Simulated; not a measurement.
GaN: moving Ga off its site

GaN, F-43m, a = 4.507 Å (as given, not relaxed at this level: 5.0 GPa). This isn't the usual stable structure of the compound. The program: PBE, PAW, 420 eV, Γ-centred 6×6×6 mesh on 8 atoms, Gaussian smearing 0.05 eV; no spin polarisation.

```yaml
crystal:
  lattice:
    - [4.50700, 0.00000, 0.00000]
    - [0.00000, -4.50700, 0.00000]
    - [0.00000, 0.00000, -4.50700]
  atoms:
    - { symbol: Ga, position: [0.00000, 0.50000, 0.50000] }
    - { symbol: Ga, position: [0.50000, 0.00000, 0.50000] }
    - { symbol: Ga, position: [0.50000, 0.50000, 0.00000] }
    - { symbol: Ga, position: [0.00000, 0.00000, 0.00000] }
    - { symbol: N, position: [0.75000, 0.75000, 0.75000] }
    - { symbol: N, position: [0.25000, 0.25000, 0.75000] }
    - { symbol: N, position: [0.25000, 0.75000, 0.25000] }
    - { symbol: N, position: [0.75000, 0.25000, 0.25000] }
```

Atom 1 (Ga) moves by x along the unit vector (0.000, 0.000, 1.000), with its periodic images; all else is held. y is the free energy of the cell over the start, F the force along the path summed over the moved atoms. Symmetry makes y even in x.

```
 x (Å) y (meV) F (eV/Å)
-0.600        ?         ?
-0.360   1102.1      5.80
-0.120    128.2      2.13
 0.000      0.0      0.00
 0.180    286.5     -3.14
 0.240    504.3     -4.11
 0.300    777.8     -5.00
 0.420   1471.2     -6.49
 0.480   1878.1     -7.05
 0.540   2315.0     -7.49
```

Problem. Fit y = c2 x² + c4 x⁴ to the energies of the other rows, give the force constant, and predict energy and force of the missing row.

Solution. Least squares on the rows shown. y = 8955.3 x² − 3486.4 x⁴. The force constant is 2 c2 = 17.9 eV/Å², for the cell as given, at 5.0 GPa (for all images moving together, not for a lone atom). The force −dy/dx at the missing row is 7.73 eV/Å (computed 7.77). At x = -0.600 the fit asked for gives 2772.1 meV. The run gave 2773.6 meV, so the fit is 1.5 meV too low, a small miss on the scale of the series.

Run times: 10 of the runs behind this (PBE single point; inputs of 8 atoms) took 3.4 to 12 s of wall time each (median 10 s), on 1 to 2 threads of Arm Neoverse V1 or Intel Xeon 6975P-C (Granite Rapids). Launch command of the longest: `dft run input.yaml --threads 2 --pin off --max-ram 5120MiB --backend cpu --events-out ev --progress --plain --runs-dir out`. The hosts were shared with other jobs. The program was a development build.
